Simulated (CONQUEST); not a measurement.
SnS under changes of volume

One of the cells (24.192 Å³/atom); the others are scaled copies at fixed shape and fractional positions:

```
Sn S
1.0
     3.98700    0.00000    0.00000
     0.00000    4.33400    0.00000
     0.00000    0.00000   11.20000
Sn S
4 4
Direct
  0.75000 0.88020 0.88060
  0.25000 0.38020 0.61940
  0.75000 0.61980 0.38060
  0.25000 0.11980 0.11940
  0.75000 0.52070 0.14920
  0.25000 0.02070 0.35080
  0.75000 0.97930 0.64920
  0.25000 0.47930 0.85080
```

| Item | Value |
| --- | --- |
| Program | CONQUEST 1.3 |
| Functional | PBE |
| Potentials or basis | PseudoDojo NC PBE, DZ, grid of 40 × 48 × 108 points |
| k mesh | 7 × 6 × 3 |
| Occupations | fermi-dirac, width 0.05 eV |
| Spin | no spin polarisation |

| volume (Å³/atom) | energy over the lowest point (meV/atom) | pressure (GPa) | gap on the mesh (eV) | largest force (eV/Å) |
| --- | --- | --- | --- | --- |
| 22.740 | 121.16 | 11.8 | 0.86 | 1.585 |
| 23.224 | 88.50 | 9.9 | 0.92 | 1.381 |
| 23.708 | ? | ? | ? | ? |
| 24.192 | 39.15 | 6.5 | 1.03 | 1.005 |
| 24.675 | 22.20 | 4.9 | 1.08 | 0.833 |
| 25.159 | 9.33 | 3.7 | 1.12 | 0.674 |
| 25.643 | 0.00 | 2.5 | 1.17 | 0.527 |

**Question.** What does the run at 23.708 Å³/atom give?

**Answer.** Energy over the lowest point 61.27 meV/atom; pressure 8.2 GPa; gap on the mesh 0.98 eV; largest force 1.190 eV/Å.

Worked out: A Birch-Murnaghan fit of order 3 (a polynomial in V^(-2/3)) to the other rows has no minimum within the range. It gives 61.25 meV/atom at 23.708 Å³/atom, against the run's 61.27, and -dE/dV = 8.1 GPa, against 8.2. A straight line through the other rows of the gap, of slope 2.57 eV per unit of ln V, gives 0.97 eV, against the run's 0.98.

Energies are extrapolated to zero smearing.

Caveats: the atomic basis is small; spin-orbit coupling is left out, which moves the levels of the heavy elements; an odd mesh through Γ misses points on the zone boundary, where band edges often lie; the basis of atomic orbitals isn't converged, which shifts pressures, moduli and gaps; forces of over 1 eV/Å show positions far from the minimum, so gaps and moduli don't describe the material at rest (some runs).

Cost: 7 timed runs behind this (PBE equation of state) took 31 to 34 s of wall time each (median 32 s), on one thread of Intel Xeon Platinum 8488C (Sapphire Rapids). Launch command: `Conquest`. The hosts were shared with other jobs, which can slow a run.
